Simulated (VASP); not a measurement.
# LuTe (Fm-3m) in VASP: relaxation of cell and atoms with r2SCAN

Aim: the relaxation of cell and atoms of LuTe with r2SCAN.

Program: VASP 6.6.1. These are calculated values, not measurements. Logs are shortened: lines on timing, memory, paths and dates and some standing lists are left out, and cuts for length are marked.

## 1. The cell of the first run

The structure is cubic, space group Fm-3m (No. 225). Conventional cell: a = 5.901 Å, b = 5.901 Å, c = 5.901 Å, α = 90.00°, β = 90.00°, γ = 90.00°. Around Lu (site symmetry m-3m) lie 6 Te at 2.95 Å. Around Te (site symmetry m-3m) lie 6 Lu at 2.95 Å.

## 2. Relaxation of cell and atoms, r2SCAN

The input, POSCAR:

```
LuTe
1.0
    0.0000000000      2.9503918809      2.9503918809
    2.9503918809      0.0000000000      2.9503918809
    2.9503918809      2.9503918809      0.0000000000
Lu Te
1 1
Direct
    0.0000000000      0.0000000000      0.0000000000
    0.5000000000      0.5000000000      0.5000000000
```

The input, INCAR.step1:

```
SYSTEM = LuTe
ALGO = Normal
EDIFF = 1E-4
ENCUT = 600
GGA = PE
ISMEAR = -1
LASPH = .True.
LCHARG = .False.
LREAL = .False.
LWAVE = .True.
NELM = 100
PREC = Accurate
SIGMA = 0.05
```

The input, INCAR.step2:

```
SYSTEM = LuTe
ALGO = Normal
EDIFF = 1E-6
EDIFFG = -0.005
ENCUT = 600
IBRION = 2
ISIF = 3
ISMEAR = -1
ISTART = 1
LASPH = .True.
LCHARG = .False.
LMIXTAU = .True.
LREAL = .False.
LWAVE = .False.
METAGGA = R2SCAN
NELM = 100
NSW = 100
PREC = Accurate
SIGMA = 0.05
```

The input, KPOINTS:

```
k-points
0
Gamma
  10 10 10
  0 0 0
```

Potentials or basis: VASP PAW PBE potentials, release 64 (Lu, Te).

The run is started by

```console
cat potpaw_PBE.64/Lu/POTCAR potpaw_PBE.64/Te/POTCAR > POTCAR
cp INCAR.step1 INCAR
mpirun -np 1 vasp_std > vasp.out
cp INCAR.step2 INCAR
mpirun -np 1 vasp_std > vasp.out
```

OUTCAR:

```text
SYSTEM = LuTe
   EDIFF = 1E-6
   EDIFFG = -0.005
   ENCUT = 600
   IBRION = 2
   ISIF = 3
   ISMEAR = -1
   ISTART = 1
   LASPH = .True.
   LREAL = .False.
   METAGGA = R2SCAN
   NELM = 100
   NSW = 100
   PREC = Accurate

 ion  position               nearest neighbor table
   1  0.000  0.000  0.000-   2 2.95   2 2.95   2 2.95   2 2.95   2 2.95   2 2.95
   2  0.500  0.500  0.500-   1 2.95   1 2.95   1 2.95   1 2.95   1 2.95   1 2.95

  LATTYP: Found a face centered cubic cell.
 ALAT       =     5.9007837618

  Lattice vectors:

 A1 = (   0.0000000000,   2.9503918809,   2.9503918809)
 A2 = (   2.9503918809,   0.0000000000,   2.9503918809)
 A3 = (   2.9503918809,   2.9503918809,   0.0000000000)

Analysis of symmetry for initial positions (statically):
=====================================================================
 Subroutine PRICEL returns:
 Original cell was already a primitive cell.

 Routine SETGRP: Setting up the symmetry group for a
 face centered cubic supercell.

 Subroutine GETGRP returns: Found 48 space group operations
 (whereof 48 operations were pure point group operations)
 out of a pool of 48 trial point group operations.

The static configuration has the point symmetry O_h .

Analysis of symmetry for dynamics (positions and initial velocities):
=====================================================================
 Subroutine PRICEL returns:
 Original cell was already a primitive cell.

 Routine SETGRP: Setting up the symmetry group for a
 face centered cubic supercell.

 Subroutine GETGRP returns: Found 48 space group operations
 (whereof 48 operations were pure point group operations)
 out of a pool of 48 trial point group operations.

The dynamic configuration has the point symmetry O_h .

 Subroutine INISYM returns: Found 48 space group operations
 (whereof 48 operations are pure point group operations),
 and found     1 'primitive' translations

----------------------------------------------------------------------------------------

                                     Primitive cell

  volume of cell :      51.3652

  direct lattice vectors                    reciprocal lattice vectors
     0.000000000  2.950391881  2.950391881    -0.169469013  0.169469013  0.169469013
     2.950391881  0.000000000  2.950391881     0.169469013 -0.169469013  0.169469013
     2.950391881  2.950391881  0.000000000     0.169469013  0.169469013 -0.169469013

  length of vectors
     4.172484212  4.172484212  4.172484212     0.293528941  0.293528941  0.293528941
[... 101 lines left out ...]
     AMIX_MAG =   1.60;   BMIX_MAG =  1.00
  volume/ion in A,a.u.               =      25.68       173.31
  Fermi-wavevector in a.u.,A,eV,Ry     =   1.383478  2.614395 26.041718  1.914012
  Thomas-Fermi vector in A             =   2.508072
   LORBIT       =      0    0 simple, 1 ext, 2 COOP (PROOUT), +10 PAW based schemes
   METAGGA = R2SCAN    functional components
   LHFCALC =     F    Hartree Fock is set to
   AEXX    =    0.0000 exact exchange contribution
   IVDW    =     0    specifies the selected vdW correction
   LEPSILON=     F    determine dielectric tensor
   LRPA    =     F    only Hartree local field effects (RPA)
 conjugate gradient relaxation of ions
 non-spin polarized calculation
  energy-cutoff  :      600.00
  volume of cell :       51.37
 maximum number of plane-waves:      1736
 NGX is ok and might be reduce to    36
   NGX = 17   NGY = 17   NGZ = 17

--------------------------------------- Ionic step        1  -------------------------------------------

 number of electron      31.0000000 magnetization

 Free energy of the ion-electron system (eV)
  ---------------------------------------------------
  ext. energy  EPLUGINS =         0.00000000
  ---------------------------------------------------
  free energy    TOTEN  =       -65.91759623 eV

  energy without entropy =      -65.90964432  energy(sigma->0) =      -65.91362028

------------------------ aborting loop because EDIFF is reached ----------------------------------------

  FORCE on cell =-STRESS in cart. coord.  units (eV):
  Direction    XX          YY          ZZ          XY          YZ          ZX
  --------------------------------------------------------------------------------------
  -------------------------------------------------------------------------------------
  Total        1.6828005      1.6828005      1.6828005      0.0000000     -0.0000000      0.0000000
  in kB       52.4897008     52.4897008     52.4897008      0.0000000     -0.0000000      0.0000000
  external PRESSURE =      52.4897008 kB  Pullay stress =       0.0000000 kB
[... 89 lines left out ...]
  FREE ENERGIE OF THE ION-ELECTRON SYSTEM (eV)
  ---------------------------------------------------
  free  energy   TOTEN  =       -65.9740925078 eV

  energy  without entropy=      -65.9645375562  energy(sigma->0) =      -65.96931503

[... ionic steps 4 to 14 ...]

--------------------------------------- Ionic step       15  -------------------------------------------

 number of electron      31.0000002 magnetization

------------------------ aborting loop because EDIFF is reached ----------------------------------------
[... 67 lines left out ...]
--------------------------------------- Ionic step       17  -------------------------------------------

 number of electron      31.0000002 magnetization

 Free energy of the ion-electron system (eV)
  ---------------------------------------------------
  ext. energy  EPLUGINS =         0.00000000
  ---------------------------------------------------
  free energy    TOTEN  =       -65.97406165 eV

  energy without entropy =      -65.96456048  energy(sigma->0) =      -65.96931107

 E-fermi :   6.9307     XC(G=0): -11.0844

 val. band max:        6.8946638119   @ k =  -0.1000   0.1000   0.0000
 cond. band min:       6.9517132988   @ k =  -0.3000   0.4000   0.1000
 fundamental gap:      0.0570494869
 Fermi energy:         6.9306972761

 k-point     1 :       0.0000    0.0000    0.0000
  band No.  band energies     occupation
      1     -52.7007      2.00000
      2     -22.7227      2.00000
      3     -22.7227      2.00000
      4     -22.7227      2.00000
      5      -7.5835      2.00000
      6       0.0168      2.00000
[... 505 lines left out ...]
      6       0.0283      2.00000
[... 11 lines left out ...]
     18       8.4304      0.00000
     19       9.7337      0.00000

 [... further k-points ...]
[... 5 lines left out ...]
  --------------------------------------------------------------------------------------
  -------------------------------------------------------------------------------------
  Total        0.0078369      0.0078369      0.0078369      0.0000000      0.0000000      0.0000000
  in kB        0.2290157      0.2290157      0.2290157      0.0000000      0.0000000      0.0000000
  external PRESSURE =       0.2290157 kB  Pullay stress =       0.0000000 kB
[... 17 lines left out ...]
  FREE ENERGIE OF THE ION-ELECTRON SYSTEM (eV)
  ---------------------------------------------------
  free  energy   TOTEN  =       -65.9740616508 eV

  energy  without entropy=      -65.9645604798  energy(sigma->0) =      -65.96931107

 reached required accuracy - stopping structural energy minimisation
```

OSZICAR.step1:

```text
N       E                     dE             d eps       ncg     rms          rms(c)
DAV:   1     0.168162701539E+03    0.16816E+03   -0.13670E+04  2195   0.537E+03
DAV:   2     0.538352830432E+01   -0.16278E+03   -0.15683E+03  1838   0.496E+02
DAV:   3    -0.902689171898E+01   -0.14410E+02   -0.14124E+02  2044   0.107E+02
DAV:   4    -0.977654789963E+01   -0.74966E+00   -0.74109E+00  2958   0.199E+01
DAV:   5    -0.979425152578E+01   -0.17704E-01   -0.17657E-01  2286   0.272E+00    0.647E+00
DAV:   6    -0.970596302926E+01    0.88288E-01   -0.26579E-01  2991   0.182E+01    0.373E+00
DAV:   7    -0.968497920612E+01    0.20984E-01   -0.15172E-01  2796   0.421E+00    0.776E-01
DAV:   8    -0.968383881010E+01    0.11404E-02   -0.13093E-02  2873   0.256E+00    0.174E-01
DAV:   9    -0.968393407786E+01   -0.95268E-04   -0.13571E-03  2721   0.503E-01    0.727E-02
DAV:  10    -0.968397833739E+01   -0.44260E-04   -0.83237E-05  1364   0.120E-01
   1 F= -.96839783E+01 E0= -.96792959E+01  d E =-.936488E-02
```

It took 15 min on 1 thread of Intel Xeon 6975P-C (Granite Rapids), shared host; peak memory 0.28 GiB.

What came out:

| Item | Value |
| --- | --- |
| Free energy | -65.9741 eV |
| Relaxed volume | 27.41 Å³/atom |
| Relaxed cell | a = 4.264 Å, b = 4.264 Å, c = 4.264 Å, α = 60.00°, β = 60.00°, γ = 60.00° |
| Space group after relaxing (to 0.05 Å) | Fm-3m (No. 225) |
| Energy gained by relaxing | 28.2 meV/atom |
| Ionic steps | 17 |
| Pressure after relaxing | 0.0 GPa |
| Band gap on the k mesh | none (metal or under the smearing width) |

Step by step:
| step | energy change (eV) | largest force (eV/Å) | pressure (GPa) | volume (Å³) |
| --- | --- | --- | --- | --- |
| 1 | 0.0000 | 0.0000 | 5.25 | 51.37 |
| 2 | -0.0230 | 0.0000 | -3.48 | 57.88 |
| 3 | -0.0565 | 0.0000 | -0.13 | 54.95 |
| 4 | -0.0565 | 0.0000 | -0.03 | 54.85 |
| 5 | -0.0564 | 0.0000 | 0.07 | 54.78 |
| 6 | -0.0564 | 0.0000 | 0.08 | 54.78 |
| 7 | -0.0564 | 0.0000 | 0.07 | 54.79 |
| 8 | -0.0564 | 0.0000 | 0.08 | 54.79 |
| 9 | -0.0564 | 0.0000 | 0.08 | 54.79 |
| 10 | -0.0564 | 0.0000 | 0.08 | 54.79 |
| 11 | -0.0564 | 0.0000 | 0.08 | 54.79 |
| 12 | -0.0564 | 0.0000 | 0.08 | 54.79 |
| 13 | -0.0564 | 0.0000 | 0.07 | 54.79 |
| 14 | -0.0564 | 0.0000 | 0.05 | 54.79 |
| 15 | -0.0564 | 0.0000 | 0.08 | 54.80 |
| 16 | -0.0564 | 0.0000 | 0.07 | 54.81 |
| 17 | -0.0565 | 0.0000 | 0.02 | 54.83 |

Final structure:
```yaml
crystal:
  lattice:
    - [0.00000, 3.01522, 3.01522]
    - [3.01522, 0.00000, 3.01522]
    - [3.01522, 3.01522, 0.00000]
  atoms:
    - { symbol: Lu, position: [0.00000, 0.00000, 0.00000] }
    - { symbol: Te, position: [0.50000, 0.50000, 0.50000] }
```

Caveat: the PAW data sets were made with another functional, which shifts forces and pressure a little. The run has no spin-orbit coupling, so splittings on Lu, Te are missing.
